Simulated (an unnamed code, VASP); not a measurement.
# CuCl2 in VASP and in the unnamed code

INCAR

```
SYSTEM = CuCl2
  PREC = Accurate
  ENCUT = 520
  EDIFF = 1E-7
  ISMEAR = -1
  SIGMA = 0.05
  LREAL = .FALSE.
  LASPH = .TRUE.
  NELM = 80
  ALGO = Normal
  ISIF = 2
  LWAVE = .FALSE.
  LCHARG = .FALSE.
  GGA = PE
  NBANDS = 20
```

KPOINTS

```
Automatic mesh
0
G
  6 6 6
  0 0 0
```

Contents of POSCAR:

```
CuCl2
1.0
    4.5206480000      0.0000000000      0.0000000000
    0.0000000000      4.5206480000      0.0000000000
    0.0000000000      0.0000000000      4.3177120000
Cu Cl
1 2
Direct
   -0.0088300000      0.0002340000      0.0105820000
    0.0086820000      0.5000540000      0.0000230000
    0.5074080000      0.0076100000      0.0008160000
```

File input.yaml:

```yaml
crystal:
  lattice:
    - [4.520648, 0.0, 0.0]
    - [0.0, 4.520648, 0.0]
    - [0.0, 0.0, 4.317712]
  atoms:
    - { symbol: Cu, position: [-0.00883, 0.000234, 0.010582] }
    - { symbol: Cl, position: [0.008682, 0.500054, 2.3e-05] }
    - { symbol: Cl, position: [0.507408, 0.00761, 0.000816] }
hamiltonian:
  xc: pbe
  pseudopotentials: { kind: paw }
kpoints:
  mp_grid: { grid: [6, 6, 6] }
scf:
  occupations: { method: fermi_dirac, width: 0.05 }
output:
  forces: true
  stress: true
  eigenvalues: true
```

Change from the starting cell: atoms moved at random, drawn with an rms of 0.05 Å.

Alike in both runs: task single point; functional PBE; k mesh 6 × 6 × 6; occupations fermi-dirac, width 0.05 eV; no spin polarisation.

```csv
,VASP,unnamed code
version,VASP 6.6.1,unnamed code
potentials or method,"VASP PAW PBE potentials, release 64 (Cu, Cl)",unnamed-code PAW
plane-wave cutoff (eV),520,420
valence electrons in the cell,25,33
```

VASP gave:

```
gap on the k mesh at the Fermi level (eV)       : none
pressure (GPa)                                  : 0.5
largest component of the traceless stress (GPa) : 0.44
rms of the force components (eV/Å)              : 0.260
```

Question: Estimate the unnamed code's values.

Answer: gap on the k mesh at the Fermi level (eV): none; pressure (GPa): 0.5; largest component of the traceless stress (GPa): 0.42; rms of the force components (eV/Å): 0.259.

Atom by atom the forces differ by 0.001 eV/Å (rms over components). A gap of «none» marks a metal or a gap that the smearing closes. The two sets of potentials don't hold the same shells in valence.

Caveats: an odd number of electrons without spin polarisation forces a metal; a magnetic or distorted state may lie lower; the run has no spin polarisation; semilocal functionals often make such compounds metallic where correlation or magnetic order opens a gap, which also shifts bond lengths.

How long it took:

|  | VASP | unnamed code |
| --- | --- | --- |
| wall time | not given | 8.4 s |
| run on | 1 core | 2 threads |
| processor | Intel Xeon 6975P-C (Granite Rapids) | Arm Neoverse V2 |
| launch command | `mpirun -np 1 vasp_std > vasp.out` | `dft run input.yaml --threads 2 --pin off --max-ram 5120MiB --backend cpu --events-out ev --progress --plain --runs-dir out` |

Each run was timed once on a shared host, so it is rough. A run may also have computed things that aren't shown. The unnamed code was a development build.
